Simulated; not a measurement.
Crystal: SiO2.

```
Si O
1.0
    -2.47729    2.47729    3.65567
     2.47729   -2.47729    3.65567
     2.47729    2.47729   -3.65567
Si O
2 4
Direct
  0.75000 0.25000 0.50000
  0.00000 0.00000 0.00000
  0.87500 0.02821 0.65321
  0.77821 0.12500 0.15321
  0.97179 0.62500 0.84679
  0.37500 0.22179 0.34679
```

The cell comes from a database or a generator and needn't be the stable form of this composition.

Program: an electronic-structure code. Alike in all runs: task band structure; potentials or basis built-in PAW; no spin polarisation; cell as given; k mesh 8 × 8 × 8; smearing fermi-dirac 0.05 eV.

Order these runs on this cell by their pressure, lowest first.
A. level r2SCAN; cutoff (eV) 500
B. level LDA; cutoff (eV) 420
C. level PBEsol; cutoff (eV) 420

B (-1.5 GPa), A (0.0 GPa), C (2.2 GPa).

Caveats: the PAW data sets come from PBE, with cores solved anew for the run's functional, which leaves a small shift of forces and pressure.

Runs at the PBE level aren't shown here.

Wall-clock times with 6 atoms in the input: PBEsol band structure, 22 s; LDA band structure, 31 s; r2SCAN band structure, 37 s. They ran on one thread of Intel Xeon at 2.3 GHz. Each time covers all that its run computed. The hosts were shared with other jobs. The program was a development build.
